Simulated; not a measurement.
Crystal: AgO.

```
Ag O
1.0
     2.92600   -1.73900    0.00000
     2.92600    1.73900    0.00000
    -1.65238    0.00000    5.24067
Ag O
2 2
Direct
  0.50000 0.00000 0.50000
  0.00000 0.50000 0.00000
  0.08400 0.91600 0.75000
  0.91600 0.08400 0.25000
```

```yaml
Program: an electronic-structure code
Task: single point
Functional: PBE
Potentials_or_basis: built-in PAW
Cutoff: "420 eV (not typed: the program's choice for these potentials)"
k_mesh: 9 × 9 × 5
Occupations: fermi-dirac, width 0.05 eV
Spin: no spin polarisation
```

On this cell: pressure 4.7 GPa; largest force 0.706 eV/Å; band gap on the k mesh none (metal or under the smearing width).

The same run follows on a disturbed copy (atoms moved at random, drawn with an rms of 0.05 Å):

```xyz
4
Lattice="2.9260 -1.7390 0.0000 2.9260 1.7390 0.0000 -1.6524 0.0000 5.2407" Properties=species:S:1:pos:R:3 pbc="T T T"
Ag    0.6170   -0.8508    2.6121
Ag    1.4623    0.9246    0.0274
O     1.6784    1.4409    3.9889
O     2.5338   -1.4617    1.2847
```

Question: What changes?

Answer: The energy (extrapolated to zero smearing) moves by +14.4 meV/atom; pressure 5.3 GPa; largest force 1.351 eV/Å; band gap on the k mesh none (metal or under the smearing width).

Forces in eV/Å, atoms in the order of the input:
```
Ag   0.392 -0.452  0.672
Ag  -0.392 -0.591 -0.683
O   -0.184 -0.261 -0.293
O    0.185  1.304  0.303
```

Stress tensor (GPa, compression positive):
```
-0.98  0.31  7.21
 0.31  7.74  1.38
 7.21  1.38  9.12
```

Run times: of two timed runs behind this (PBE single point; inputs of 4 atoms), the shorter needed 7.4 s of wall time and the longer 19 s, on 2 threads of Intel Xeon at 2.7 GHz. Launch command: `dft run input.yaml --threads 2 --pin off --max-ram 5120MiB --backend cpu --events-out ev --progress --plain --runs-dir out`. The hosts were shared, so the times are rough. The program was a development build.
